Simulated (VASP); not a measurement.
# HCl (Imm2) in VASP: notebook, part 2 of 2

VASP 6.6.1. The steps go on from the part before.

### 4 Relaxation of cell and atoms, LDA

INCAR

```
SYSTEM = HCl
ALGO     = Fast           ! electronic algorithm
EDIFF    = 1E-7           ! SCF threshold, eV
EDIFFG   = -0.005         ! ionic threshold
ENCUT    = 600            ! plane-wave cutoff, eV
IBRION   = 2              ! ionic algorithm
ISIF     = 3              ! what is computed and relaxed
ISMEAR   = 0              ! smearing method
LASPH    = .True.         ! aspherical terms in the spheres
LCHARG   = .False.        ! write CHGCAR
LREAL    = .False.        ! projectors in reciprocal space
LWAVE    = .False.        ! write WAVECAR
NELM     = 100            ! most SCF steps
NSW      = 100            ! ionic steps
PREC     = Accurate       ! precision mode
SIGMA    = 0.02           ! smearing width, eV
```

KPOINTS

```
k-points
0
Gamma
  8 8 8
  0 0 0
```

POSCAR

```
HCl
1.0
   -2.1253690000      2.8741810000      2.1719040000
    2.1253690000     -2.8741810000      2.1719040000
    2.1253690000      2.8741810000     -2.1719040000
H Cl
1 1
Direct
    0.6865240000      0.6865240000      0.0000000000
    0.9814760000      0.9814760000      0.0000000000
```

Potentials or basis: VASP PAW LDA potentials, release 64 (H, Cl).

Launch:

```console
$ cat potpaw_LDA.64/H/POTCAR potpaw_LDA.64/Cl/POTCAR > POTCAR
$ mpirun -np 1 vasp_std > vasp.out
```

OUTCAR:

```text
SYSTEM = HCl
   EDIFF = 1E-7
   EDIFFG = -0.005
   ENCUT = 600
   IBRION = 2
   ISIF = 3
   ISMEAR = 0
   LASPH = .True.
   LREAL = .False.
   NELM = 100
   NSW = 100
   PREC = Accurate

 ion  position               nearest neighbor table
   1  0.687  0.687  0.000-   2 1.28
   2  0.981  0.981  0.000-   1 1.28

  LATTYP: Found a body centered orthorhombic cell.
 ALAT       =     4.2507380000
 B/A-ratio  =     1.0218950215
 C/A-ratio  =     1.3523209382

  Lattice vectors:

 A1 = (  -2.1253690000,  -2.8741810000,   2.1719040000)
 A2 = (   2.1253690000,  -2.8741810000,  -2.1719040000)
 A3 = (   2.1253690000,   2.8741810000,   2.1719040000)

Analysis of symmetry for initial positions (statically):
=====================================================================
 Subroutine PRICEL returns:
 Original cell was already a primitive cell.

 Routine SETGRP: Setting up the symmetry group for a
 body centered orthorhombic supercell.

 Subroutine GETGRP returns: Found  4 space group operations
 (whereof  4 operations were pure point group operations)
 out of a pool of  8 trial point group operations.

The static configuration has the point symmetry C_2v.

Analysis of symmetry for dynamics (positions and initial velocities):
=====================================================================
 Subroutine PRICEL returns:
 Original cell was already a primitive cell.

 Routine SETGRP: Setting up the symmetry group for a
 body centered orthorhombic supercell.

 Subroutine GETGRP returns: Found  4 space group operations
 (whereof  4 operations were pure point group operations)
 out of a pool of  8 trial point group operations.

The dynamic configuration has the point symmetry C_2v.

 Subroutine INISYM returns: Found  4 space group operations
 (whereof  4 operations are pure point group operations),
 and found     1 'primitive' translations

----------------------------------------------------------------------------------------

[... 141 lines left out ...]
  ---------------------------------------------------
  free energy    TOTEN  =        -6.44926049 eV

  energy without entropy =       -6.44926049  energy(sigma->0) =       -6.44926049

------------------------ aborting loop because EDIFF is reached ----------------------------------------

  FORCE on cell =-STRESS in cart. coord.  units (eV):
  Direction    XX          YY          ZZ          XY          YZ          ZX
  --------------------------------------------------------------------------------------
  -------------------------------------------------------------------------------------
  Total       -0.2629377     -0.3613584      0.2637427      0.0000000      0.0000000      0.0000000
  in kB       -7.9380599    -10.9093705      7.9623631      0.0000000      0.0000000      0.0000000
  external PRESSURE =      -3.6283558 kB  Pullay stress =       0.0000000 kB
[... 89 lines left out ...]
  FREE ENERGIE OF THE ION-ELECTRON SYSTEM (eV)
  ---------------------------------------------------
  free  energy   TOTEN  =        -6.4526276152 eV

  energy  without entropy=       -6.4526276152  energy(sigma->0) =       -6.45262762

 E-fermi :   0.1732     XC(G=0):  -9.0269

 val. band max:        0.0730483447   @ k =   0.0000   0.0000   0.0000
 cond. band min:       3.6782771504   @ k =   0.5000   0.5000   0.5000
 fundamental gap:      3.6052288057
 Fermi energy:         0.1731955794

 k-point     1 :       0.0000    0.0000    0.0000
  band No.  band energies     occupation
      1     -15.2172      2.00000
      2      -3.5649      2.00000
      3      -0.1514      2.00000
      4       0.0730      2.00000
      5       4.7562      0.00000
      6      11.2096      0.00000
      7      12.1062      0.00000
      8      13.6196      0.00000
[... 243 lines left out ...]
 k-point    24 :       0.2500    0.3750    0.0000
  band No.  band energies     occupation
      1     -14.2352      2.00000
      2      -5.4433      2.00000
      3      -2.1177      2.00000
      4      -1.1722      2.00000
      5       6.7000      0.00000
      6       9.8906      0.00000
      7      11.2998      0.00000
      8      11.8618      0.00000

 [... further k-points ...]

[... ionic steps 4 to 55 ...]

--------------------------------------- Ionic step       56  -------------------------------------------

 number of electron       8.0000000 magnetization

------------------------ aborting loop because EDIFF is reached ----------------------------------------
[... 67 lines left out ...]
--------------------------------------- Ionic step       58  -------------------------------------------

 number of electron       8.0000000 magnetization

 Free energy of the ion-electron system (eV)
  ---------------------------------------------------
  ext. energy  EPLUGINS =         0.00000000
  ---------------------------------------------------
  free energy    TOTEN  =        -6.62790808 eV

  energy without entropy =       -6.62790808  energy(sigma->0) =       -6.62790808

 E-fermi :  -0.8106     XC(G=0):  -8.5988

 val. band max:       -0.9111057791   @ k =   0.0000   0.0000   0.0000
 cond. band min:       3.6509263102   @ k =   0.5000   0.5000   0.5000
 fundamental gap:      4.5620320893
 Fermi energy:        -0.8105553752

 k-point     1 :       0.0000    0.0000    0.0000
  band No.  band energies     occupation
      1     -15.6715      2.00000
      2      -4.4418      2.00000
      3      -0.9114      2.00000
      4      -0.9111      2.00000
      5       3.8874      0.00000
      6       9.9155      0.00000
      7      10.7920      0.00000
      8      10.7933      0.00000
[... 282 lines left out ...]
  FREE ENERGIE OF THE ION-ELECTRON SYSTEM (eV)
  ---------------------------------------------------
  free  energy   TOTEN  =        -6.6279080818 eV

  energy  without entropy=       -6.6279080818  energy(sigma->0) =       -6.62790808

 reached required accuracy - stopping structural energy minimisation
```

OSZICAR:

```text
N       E                     dE             d eps       ncg     rms          rms(c)
DAV:   1     0.306894103086E+02    0.30689E+02   -0.34232E+03  1520   0.851E+02
DAV:   2    -0.484802971204E+01   -0.35537E+02   -0.34644E+02  2176   0.124E+02
DAV:   3    -0.664872777269E+01   -0.18007E+01   -0.18007E+01  1872   0.339E+01
[... 563 lines left out ...]
       N       E                     dE             d eps       ncg     rms          rms(c)
DAV:   1    -0.662791195960E+01   -0.64944E-05   -0.23294E-04  1608   0.119E-01    0.214E-02
RMM:   2    -0.662790906490E+01    0.28947E-05   -0.69859E-06  1520   0.258E-02    0.610E-03
RMM:   3    -0.662790817172E+01    0.89318E-06   -0.18830E-06  1520   0.129E-02    0.288E-03
RMM:   4    -0.662790808176E+01    0.89963E-07   -0.26178E-07  1310   0.547E-03
  58 F= -.66279081E+01 E0= -.66279081E+01  d E =-.912429E-06
```

CONTCAR:

```text
HCl
   1.00000000000000
    -1.8049921449653541    1.8048211215035486    2.4903148166357250
     1.8049921449653541   -1.8048211215035486    2.4903148166357250
     1.8049921449653541    1.8048211215035486   -2.4903148166357250
  H               Cl
     1     1
Direct
     0.7030355153082181    0.7030355153082181    0.0000000000000000
     0.9649644846917812    0.9649644846917812    0.0000000000000000

  0.00000000E+00  0.00000000E+00  0.00000000E+00
  0.00000000E+00  0.00000000E+00  0.00000000E+00
```

Wall time 29 min (1 thread of Intel Xeon Platinum 8175M at 2.50GHz (Skylake/Cascade Lake), shared host); peak memory 0.23 GiB.

What came out:

| Quantity | Value |
| --- | --- |
| Free energy | -6.6279 eV |
| Relaxed volume | 16.23 Å³/atom |
| Relaxed cell | a = 3.566 Å, b = 3.566 Å, c = 3.566 Å, α = 119.18°, β = 119.19°, γ = 91.41° |
| Space group after relaxing (to 0.05 Å) | I4mm (No. 107) |
| Energy gained by relaxing | 89.3 meV/atom |
| Ionic steps | 58 |
| Pressure after relaxing | 0.0 GPa |
| Band gap on the k mesh | 4.56 eV, indirect (least direct gap 4.80 eV) |

The path:
| step | energy change (eV) | largest force (eV/Å) | pressure (GPa) | volume (Å³) |
| --- | --- | --- | --- | --- |
| 1 | 0.0000 | 0.3662 | -0.36 | 53.07 |
| 3 | -0.0034 | 0.0851 | -0.96 | 52.91 |
| 5 | -0.0320 | 0.0793 | -1.05 | 48.16 |
| 7 | -0.0887 | 0.1301 | 2.30 | 30.08 |
| 9 | -0.1059 | 0.1116 | 0.66 | 33.29 |
| 11 | -0.0537 | 1.5583 | -2.78 | 32.25 |
| 13 | -0.1112 | 0.1786 | 0.07 | 33.11 |
| 15 | -0.1206 | 0.2539 | 0.91 | 30.57 |
| 17 | -0.1238 | 0.1460 | 2.12 | 29.99 |
| 19 | -0.1305 | 0.2098 | 2.38 | 29.69 |
| 21 | -0.1105 | 0.6863 | 4.96 | 27.91 |
| 23 | -0.1427 | 0.1874 | 2.61 | 29.02 |
| 25 | -0.1473 | 0.1471 | 1.67 | 29.14 |
| 27 | -0.1600 | 0.1294 | 0.99 | 30.16 |
| 29 | -0.1719 | 0.0647 | -0.38 | 34.47 |
| 31 | -0.1738 | 0.0095 | -0.13 | 33.17 |
| 33 | -0.1747 | 0.1879 | -0.57 | 33.13 |
| 35 | -0.1752 | 0.1769 | -0.54 | 33.08 |
| 37 | -0.1771 | 0.1262 | -0.40 | 32.89 |
| 39 | -0.1785 | 0.0342 | -0.11 | 32.54 |
| 41 | -0.1785 | 0.0031 | -0.04 | 32.55 |
| 43 | -0.1785 | 0.0003 | -0.03 | 32.55 |
| 45 | -0.1785 | 0.0018 | -0.04 | 32.54 |
| 47 | -0.1786 | 0.0055 | -0.03 | 32.49 |
| 49 | -0.1786 | 0.0200 | 0.00 | 32.30 |
| 51 | -0.1786 | 0.0367 | 0.12 | 32.34 |
| 53 | -0.1786 | 0.0021 | 0.02 | 32.36 |
| 55 | -0.1786 | 0.0012 | 0.02 | 32.40 |
| 57 | -0.1786 | 0.0115 | -0.04 | 32.46 |
| 58 | -0.1786 | 0.0002 | -0.01 | 32.45 |

Final structure:
```cif
data_structure
_symmetry_space_group_name_H-M 'P 1'
_symmetry_Int_Tables_number 1
_cell_length_a 3.5661
_cell_length_b 3.5661
_cell_length_c 3.5661
_cell_angle_alpha 119.184
_cell_angle_beta 119.190
_cell_angle_gamma 91.414
_cell_volume 32.45
loop_
_atom_site_label
_atom_site_type_symbol
_atom_site_fract_x
_atom_site_fract_y
_atom_site_fract_z
_atom_site_occupancy
H1 H 0.70304 0.70304 0.00000 1
Cl1 Cl 0.96496 0.96496 0.00000 1
```

Levels at points of the mesh, in eV from the valence-band top:
| k point | band 1 | band 2 | band 3 | band 4 | band 5 | band 6 | band 7 | band 8 |
| --- | --- | --- | --- | --- | --- | --- | --- | --- |
| (0.00, 0.00, 0.00) | -14.76 | -3.53 | 0.00 | 0.00 | 4.80 | 10.83 | 11.70 | 11.70 |
| (0.50, 0.00, 0.00) | -14.10 | -5.16 | -1.45 | -0.39 | 6.86 | 8.80 | 11.51 | 11.70 |
| (0.00, 0.50, 0.00) | -14.10 | -5.16 | -1.45 | -0.39 | 6.86 | 8.80 | 11.51 | 11.70 |
| (0.50, 0.50, 0.00) | -13.95 | -4.45 | -2.68 | -0.82 | 5.08 | 8.35 | 13.78 | 13.97 |
| (0.50, 0.50, 0.50) | -13.77 | -5.80 | -1.10 | -1.10 | 4.56 | 9.05 | 13.48 | 17.25 |

Caveat: the volume moved by over 15 % at a fixed basis, so the end points are rough.

### 5 The runs side by side

| task | cell | k mesh | cutoff (eV) | smearing | gap on the mesh (eV) | pressure (GPa) | largest force (eV/Å) |
| --- | --- | --- | --- | --- | --- | --- | --- |
| single point | Imm2, 26.53 Å³/atom | 6 × 6 × 6 | 520 | gaussian 0.1 eV | 4.82 | -0.4 | 0.37 |
| single point | I4mm, 16.24 Å³/atom | 8 × 8 × 8 | 520 | gaussian 0.02 eV | 4.56 | -0.3 | 0.08 |
| relaxation of cell and atoms | relaxed | 8 × 8 × 8 | 600 | gaussian 0.02 eV | 4.56 | 0.0 | - |

Alike in all rows: level LDA; potentials or basis VASP PAW LDA potentials, release 64 (H, Cl); no spin polarisation.

Caveats: the volume moved by over 15 % at a fixed basis, so the end points are rough (some runs).

Total energies depend on the potentials used, so only differences within one code and one set of settings carry meaning.
